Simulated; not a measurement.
Crystal: Ba.

```
CELL_PARAMETERS angstrom
4.31161 0.00000 0.00000
-2.15581 3.73397 0.00000
0.00000 0.00000 3.91341
ATOMIC_POSITIONS crystal
Ba 0.00000 0.00000 0.00000
```

This isn't the form of Ba at room conditions, which is bcc.

```yaml
Program: an electronic-structure code
Task: relaxation of cell and atoms
Functional: PBEsol
Dispersion: D3(BJ)-ATM
Potentials_or_basis: built-in PAW
Cutoff: "420 eV (not typed: the program's choice for these potentials)"
k_mesh: 7 × 7 × 7
Occupations: fermi-dirac, width 0.05 eV
Spin: no spin polarisation
```

At the start: volume 63.00 Å³/atom.

How do energy, volume and symmetry change on relaxing?

It ends after 6 steps and the volume is 50.32 Å³/atom (-20.1 %); space group P6/mmm (No. 191, to 0.05 Å).

The path:
```
step  energy change (eV)  largest force (eV/Å)  volume (Å³)
   1              0.0000                0.0000        63.00
   2             -0.0259                0.0000        60.12
   3             -0.0704                0.0000        52.47
   4             -0.0728                0.0000        49.69
   5             -0.0732                0.0000        50.32
   6             -0.0731                0.0000        50.32
```

Final structure:
```
CELL_PARAMETERS angstrom
3.97570 0.00000 0.00000
-1.98785 3.44306 0.00000
0.00000 0.00000 3.67595
ATOMIC_POSITIONS crystal
Ba 0.00000 0.00000 0.00000
```

Caveat: the volume moved by over 15 %; the plane-wave basis is chosen anew once the cell has moved, so the energies of steps on either side of that aren't comparable; pairwise dispersion overbinds metals, which lowers pressure and volume; the PAW data sets come from PBE, with cores solved anew for the run's functional, which leaves a small shift of forces and pressure.

The run behind this took 5.4 s of wall time on 2 threads of Arm Neoverse V1, with a peak memory of 0.32 GiB. Launch command: `dft run input.yaml --threads 2 --pin off --max-ram 5632MiB --backend cpu --events-out ev --progress --plain --runs-dir out`. The host was shared, so the time is rough. The program was a development build.
